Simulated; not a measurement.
Calculated 123Sb nuclear quadrupole resonance for SbPH₄O₄F₆

Cell: a computed structure from the Materials Project (it need not be an observed phase).

```cif
data_SbPH4O4F6
_symmetry_space_group_name_H-M 'C2/c'
_symmetry_Int_Tables_number 15
_cell_length_a 6.7791
_cell_length_b 7.8107
_cell_length_c 14.3161
_cell_angle_alpha 90.000
_cell_angle_beta 95.696
_cell_angle_gamma 90.000
loop_
_atom_site_label
_atom_site_type_symbol
_atom_site_symmetry_multiplicity
_atom_site_Wyckoff_symbol
_atom_site_fract_x
_atom_site_fract_y
_atom_site_fract_z
Sb Sb 4 b 0.5000 0.0000 0.5000
H3 H 8 f 0.5420 0.4556 0.6065
H7 H 8 f 0.3006 0.7965 0.8031
P P 4 e 0.5000 0.3750 0.7500
O13 O 8 f 0.0099 0.0027 0.6670
O17 O 8 f 0.6796 0.2514 0.7660
F21 F 8 f 0.5175 0.8932 0.6232
F25 F 8 f 0.5890 0.2110 0.5575
F29 F 8 f 0.7693 0.9384 0.4860
```

One atom of each set is listed; the run and its k-mesh use a cell of 32 atoms with edges of 5.17, 5.17, 14.32 Å.

Level of theory: DFT, r2SCAN, plane waves and PAW, scalar-relativistic, 500 eV cutoff, Γ-centred 5×5×2 k-points, Fermi–Dirac smearing 0.02 eV.

123Sb: I = 7/2, Q = -692.0 mb (year-2017 value). Static lattice, zero field.

Problem. At which frequencies do the 123Sb NQR lines lie?

Solution. For I = 7/2 and η = 0 the lines are |C_Q|/14 times 1, 2 and 3; η shifts the lowest up most.

| site | atoms | V_zz (10²¹ V/m²) | C_Q (MHz) | η | line frequencies (MHz) |
| --- | --- | --- | --- | --- | --- |
| Sb | 2 | 4.66 | -77.9 | 0.24 | 6.62, 10.8, 16.6 |

Problem. And for ¹²¹Sb (I = 5/2, Q = -543.0 mb) on Sb?

Solution. C_Q scales with Q to -61.1 MHz, with lines at 9.73, 18.1 MHz.

At this cell the principal stresses reach 5 GPa in size with r2SCAN, which can matter for small gradients. The largest force is 0.7 eV/Å, so the atoms aren't at the calculated equilibrium and relaxing them would move these values. Without spin–orbit coupling (the program notes it for Sb) the gradients can shift by some per cent, and by up to a factor of two, as the program warns. With these PAW files V_zz is typically within 2 to 3 % of all-electron values, but misses above 10 % occur on Sb.

The run behind this (32 atoms in its input) took 3.4 min of wall time on one thread of Arm Neoverse V1. Command: `dft run input.yaml --threads 1 --pin off --max-ram 2560MiB --backend cpu --events-out ev --progress --plain --runs-dir out`. The host was shared with other jobs. The program was a development build.
